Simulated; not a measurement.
ZnS: O interstitial

All numbers below come from DFT PBE, scalar-relativistic, plane waves, PAW. Settings: 420 eV cutoff, 2×2×2 k-mesh, shifted by half a step, Gaussian smearing of 0.01 eV, collinear spin in charge -1 alone.

Host crystal, relaxed:

```xyz
2
Lattice="0.0000 2.7212 2.7212 2.7212 0.0000 2.7212 2.7212 2.7212 0.0000" Properties=species:S:1:pos:R:3 pbc="T T T"
Zn    0.0000    0.0000    0.0000
S     1.3606    1.3606    1.3606
```

Supercell of 32 atoms, rows in host cell vectors: 1 1 -3; 1 1 1; 1 -3 1. Atoms relax at the host's cell, keeping the symmetry that the supercell leaves at the site. The cell is small, so energies carry finite-size errors of tenths of an eV. The host's Kohn–Sham gap is 2.02 eV. Atoms are taken from and returned to the elements' standard states. Charged cells are corrected for image charges with the computed static dielectric tensor (mean 9.4) and aligned with the host's potential at far atoms (alignment terms reach 0.30 eV). No band-filling term is added, and the Fermi level counts from the host's valence band top.

Defect: O interstitial set at (0.500, 0.500, 0.500) of the host cell. Before relaxation its nearest neighbours are 4 S at 2.36 Å, 6 Zn at 2.72 Å.

```tsv
charge	E_f at the valence band top (eV)	over the neutral state (eV)	moment (μB)	largest move (Å)	atoms near the site
0	3.85	0.00	0.00	0.18	4 S at 2.54 Å, 6 Zn at 2.62 Å
-1	4.41	0.56	1.00	0.26	6 Zn at 2.52 Å, 4 S at 2.62 Å
-2	5.73	1.88	0.00	0.35	6 Zn at 2.38 Å, 4 S at 2.71 Å
```

Among the charges computed the stable one is 0 at the valence band top, changing to -1 at 0.56 eV, changing to -2 at 1.32 eV. In charge 0, -1 the cell has partly filled bands: a level of the defect may be part filled, the carrier may sit in the host's bands, or levels may cross between the k points, so transitions that involve it are doubtful. Other sites of the defect weren't tried.

Run times: 7 of the runs behind this (inputs of 2 to 33 atoms) took 10 s to 2.6 min of wall time each (median 39 s), on 1 to 10 threads of Arm Neoverse V1 or Intel Xeon Platinum 8259CL (Skylake/Cascade Lake), where recorded. For example: PBE single point (32 atoms), 16 s on 4 threads; PBE relaxation (3 runs, 33 atoms), 70 s to 2.6 min each on 4 threads. This isn't a like-for-like benchmark. Some machines were shared, so the times are rough. The program was a development build.
